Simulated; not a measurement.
# Run on MnAu (P4/mmm) — start Mn1↑ Mn2↓; anisotropy by the force theorem

Computed with DFT, PBE, PAW with the program's default frozen-core files, scalar-relativistic.

Command: `dft run input.yaml --threads 2 --pin off --max-ram 6144MiB --backend cpu --events-out ev --progress --plain --runs-dir out`

```yaml
crystal:
  lattice:
    - [0.0, 3.188725, 3.309863]
    - [3.188725, 0.0, 0.0]
    - [0.0, 3.188725, -3.309863]
  atoms:
    - { symbol: Mn, position: [0.5, 0.5, 0.0], spin: 3.9 }
    - { symbol: Mn, position: [0.0, 0.5, 0.5], spin: -3.9 }
    - { symbol: Au, position: [0.0, 0.0, 0.0] }
    - { symbol: Au, position: [0.5, 0.0, 0.5] }
magnetization:
  spin_polarized: true
kpoints:
  mp_grid: { grid: [7, 9, 7] }
scf:
  occupations: { method: fermi_dirac, width: 0.025 }
  lower_state_search: "off"
hamiltonian:
  xc: pbe
  pseudopotentials: { kind: paw }
output:
  eigenvalues: false
  eigenstates:
    nscf_kmesh: { grid: [10, 14, 10] }
    top_band: c54
    magnetocrystalline_anisotropy: { directions: [[1.0, 0.0, 0.0], [0.0, -1.0, 0.0], [0.0, 0.0, -1.0]] }
```

Log:

```
settings of this run that can trade accuracy for cost: output.eigenvalues: false. Do not mix this run's numbers with those of runs without the same settings; the input reference describes each key
Engine: dft
Pseudopotentials: kind: paw
Pseudopotential: Mn, paw, valence charge 15, recommended cutoff 420 eV (normal), Mn.paw
Pseudopotential: Au, paw, valence charge 19, recommended cutoff 420 eV (normal), Au.paw
Functional definition: PBE
  parameter kappa = 0.804
  parameter beta = 0.06672455060314922
  exchange = pbe_x(kappa = kappa, mu = beta*pi^2/3)
  correlation = pbe_c(beta = beta)
Crystal: 4 atoms, lattice volume = 67.309 Å³
Basis set: ecut = 420 eV, 1335 PW (Γ)
Bands: 46, of which v1, the nominal top of the filled ones, is band 34 counted from 1 (33 counted from 0)
Symmetry: 8 space group operations
Space group: Cmmm (ITA 65), of the structure as read, at distance tolerance 4.1e-5 Å
Magnetic group: BNS 65.489 (UNI 587), of the structure as read, at distance tolerance 4.1e-5 Å
k-points: 80 of 441
Non-local potential: Mn, projectors of the file, l = 0: 3, l = 1: 2, l = 2: 3, l = 3: 1
Non-local potential: Au, projectors of the file, l = 0: 3, l = 1: 2, l = 2: 2, l = 3: 1
PAW form: soft (Blöchl's): semilocal exchange-correlation on the pseudo side does not see the compensation charge
PAW one-centre angular grid: Mn, 590 points (default); XC on 64 Gauss nodes
PAW one-centre angular grid: Au, 590 points (default); XC on 64 Gauss nodes
Initial density: superposition of atomic densities (chi_scale 0.1, normalization cell, long waves kept (reshape's long-wave potential 0.00 eV rms))
Starting moments: Σ|m| = 7.8 μB on 2 of 4 sites
Starting magnetic order: antiferromagnet; a translation exchanges its spin sublattices: spin-degenerate at every k-point
Initial wavefunctions: pseudopotential atomic-orbital guess
Functional: x = pbe(κ = 0.804, μ = 0.2195149727645171), c = pbe(β = 0.06672455060314922)
[...]
Harris-Foulkes:  -34096.146320 eV  (|F-HF|=1.91e-9)
Internal energy: -34096.140651 eV  (E = F + TS)
E sigma→0 (E₀):  -34096.143486 eV
Entropy (-TS):   -0.005670 eV (-1.417 meV/atom)
Fermi energy:    17.111488 eV
--- Per-component energies (eV) ---
  E_band       = -989.862384
  E_kinetic    = 1806.738053
  E_local      = -7511.523182  (includes V_loc(G=0)·N_el)
  E_nonlocal   = 642.856701
  E_hartree    = 3120.446264
  E_xc         = -679.766795
  E_vxc        = -836.548794  (∫ρ·V_xc dr)
  E_paw        = -22021.003253  (= ΣΔE_a)
  E_vpaw       = -1332.281833  (= ΣTr[D̂ρ^β])
  E_aug_tail   = 0.002938  (compensation charges beyond the density's cutoff)
  E_ewald      = -9453.891377
  E_smearing   = -0.005670  (= −TS)
  E_closure    = 0.000000  (closes the sum)
  Σ components = -34096.146320   (vs F -34096.146320, Δ=0.00e0)
--- Band table (eV; the first three rows and the last of 160) ---
  k-point 0 ↑: bands = ["-88.9027", "-88.9016", "-64.4392", "-60.1986", "-40.3331", "-40.3283", "-40.3243", "-40.3199", "-40.2952", "-40.2858", "-33.2304", "-33.2265", "-33.0738", "-29.0484", "-29.0380", "-28.9558", "8.0627", "10.6358", "10.8568", "11.0230", "11.0331", "12.0753", "12.1288", "12.8676", "12.9005", "13.0572", "13.9393", "14.4939", "14.6310", "14.7646", "15.5797", "15.6156", "16.2428" …
  k-point 1 ↑: bands = ["-88.9027", "-88.9016", "-64.4392", "-60.1986", "-40.3320", "-40.3278", "-40.3241", "-40.3201", "-40.2955", "-40.2870", "-33.2305", "-33.2267", "-33.0738", "-29.0485", "-29.0381", "-28.9559", "8.2334", "10.7094", "10.8666", "11.0917", "11.1127", "12.1257", "12.1998", "12.8300", "12.8953", "13.0520", "13.6325", "14.2602", "14.5840", "14.7110", "15.3652", "15.4331", "15.5988" …
  k-point 2 ↑: bands = ["-88.9025", "-88.9018", "-64.4392", "-60.1987", "-40.3293", "-40.3265", "-40.3234", "-40.3207", "-40.2960", "-40.2899", "-33.2309", "-33.2270", "-33.0740", "-29.0490", "-29.0385", "-28.9560", "8.7240", "10.6545", "11.0466", "11.2866", "11.3586", "12.2212", "12.4355", "12.7063", "12.8323", "12.9882", "13.0593", "13.4164", "14.4836", "14.6215", "14.6781", "15.0580", "15.5956" …
  k-point 79 ↓: bands = ["-88.9016", "-88.9012", "-64.4376", "-60.1968", "-40.3558", "-40.3545", "-40.3377", "-40.3098", "-40.3064", "-40.2772", "-33.2290", "-33.2252", "-33.0972", "-29.0463", "-29.0359", "-28.9849", "10.5824", "10.7332", "10.9294", "11.1344", "11.7697", "11.9778", "12.2835", "12.3007", "13.6583", "13.9554", "14.3638", "14.6919", "14.6962", "14.9465", "15.3410", "15.4428", "16.445 …
settings of this run that can trade accuracy for cost: output.eigenvalues: false. Do not mix this run's numbers with those of runs without the same settings; the input reference describes each key
```

magnetocrystalline_anisotropy.tsv:

```
# direction_x	direction_y	direction_z	energy_mev	energy_tetrahedra_mev	beyond_first_order_mev	atom_0_mev	atom_1_mev	atom_2_mev	atom_3_mev	spread_mev	spread_tetrahedra_mev	orbital_0_along_direction_mub	orbital_1_along_direction_mub	orbital_2_along_direction_mub	orbital_3_along_direction_mub
# format = dft-magnetocrystalline-anisotropy/3
# nscf_kmesh_grid = 10 14 10
# nscf_kmesh_shift = 0 0 0
# n_bands = 88
# occupation_method = fermi_dirac
# smearing_width_ev = 0.025
# xc_rung = gga
# a1_ang = 0 3.1887 3.3099
# a2_ang = 3.1887 0 0
# a3_ang = 0 3.1887 -3.3099
# atom = 0 Mn 0.5 0.5 0
# atom = 1 Mn 0 0.5 0.5
# atom = 2 Au 0 0 0
# atom = 3 Au 0.5 0 0.5
# kernel_functional = own
# kernel_scale = 1.0179
# goldstone_residual = 0.013494
# bands_end_over_fermi_ev = 38.191
# easy_direction_run = 0
# easy_direction_tetrahedra = 0
1	0	0	0	0	0.0057932	0	0	0	0	0	0	-0.028642	0.028642	-3.7557e-12	-1.5011e-12
0	-1	0	1.8504	1.7096	0.0059576	0.015639	0.015639	0.95622	0.95622	1.1897	1.389	-0.025646	0.025646	-5.7697e-12	-4.4e-12
0	0	-1	1.2149	1.0626	0.0066924	-0.10411	-0.10411	0.84275	0.84275	1.3018	1.7097	-0.023372	0.023372	1.893e-13	-2.3316e-12
```

The log's space group differs from the title's, since the program also counts the typed moments and uses a tighter tolerance.

Site moments (μB): Mn1 3.95, Mn2 -3.95, Au3 0.00, Au4 0.00. Cell moment 0.00 μB.

The magnetic group in the log treats spin as a scalar label, without spin–orbit coupling.

The runs typed with the search for lower states off end where their start leads. The magnetic state is the one that this cell and start allow. It needn't be the compound's measured order, which may need a larger cell or be absent.

It took 2.5 min on 2 threads of Arm Neoverse V2, on a shared host, peak memory 1.5 GiB.
